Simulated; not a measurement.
**Polymorphs of Tl**

These are results of DFT r2SCAN, scalar-relativistic, plane waves, PAW, not measurements. All cells share a 500 eV cutoff and Γ-centred k meshes spaced at most 0.3 Å⁻¹ (0.19 for metals, 2π included).

All energies are static (0 K, no zero-point motion). Larger cells and other orderings weren't all tried, so the list isn't exhaustive. For metals, differences of a few meV/atom aren't resolved. Spin–orbit coupling is left out. No run is spin-polarised.

```tsv
#	started from	space group	atoms	V (Å³/atom)	ΔE (meV/atom)	gap on mesh (eV)
1	database cell	P6_3/mmc (No. 194)	2	30.1	0	0.00
2	database cell	Im-3m (No. 229)	1	30.1	5	0.00
3	omega type	P6/mmm (No. 191)	3	30.4	10	0.00
4	database cell	R-3m (No. 166)	3	30.1	10	0.00
5	database cell	P6_3/mmc (No. 194)	4	29.9	16	0.00
6	database cell	Fm-3m (No. 225)	1	29.8	18	0.00
7	black phosphorus type, changed	Fmmm (No. 69)	2	30.8	42	0.00
8	beta-tungsten (A15) type	Pm-3n (No. 223)	8	30.5	44	0.00
9	simple hexagonal type	P6/mmm (No. 191)	1	31.2	76	0.00
10	beta-tin type	I4_1/amd (No. 141)	2	31.6	85	0.00
11	simple cubic type	Pm-3m (No. 221)	1	32.4	122	0.00
12	alpha-boron type, changed	R-3m (No. 166)	12	33.8	122	0.00
13	alpha-gallium type	Cmce (No. 64)	4	34.2	153	0.00
14	diamond type	Fd-3m (No. 227)	2	41.8	396	0.00
```

The first two are tied within the noise. The first: Space group P6_3/mmc (No. 194), hexagonal, a = 3.534 Å, c = 5.571 Å. Tl has 12 Tl at 3.45–3.53 Å.

Space group P6_3/mmc (No. 194). a = 3.534 Å, b = 3.534 Å, c = 5.571 Å, α = 90.00°, β = 90.00°, γ = 120.00°
| atom | site | symmetry | x | y | z |
| --- | --- | --- | --- | --- | --- |
| Tl | 2c | -6m2 | 0.3333 | 0.6667 | 0.2500 |

The second: Space group Im-3m (No. 229), cubic, a = 3.919 Å. Tl is coordinated by 8 Tl at 3.39 Å and 6 Tl at 3.92 Å.

Cost: 22 of the runs behind this (r2SCAN cell relaxation) took 17 s to 9.6 min of wall time each (median 95 s), on 1 to 4 threads (processor not recorded). The program was a development build.
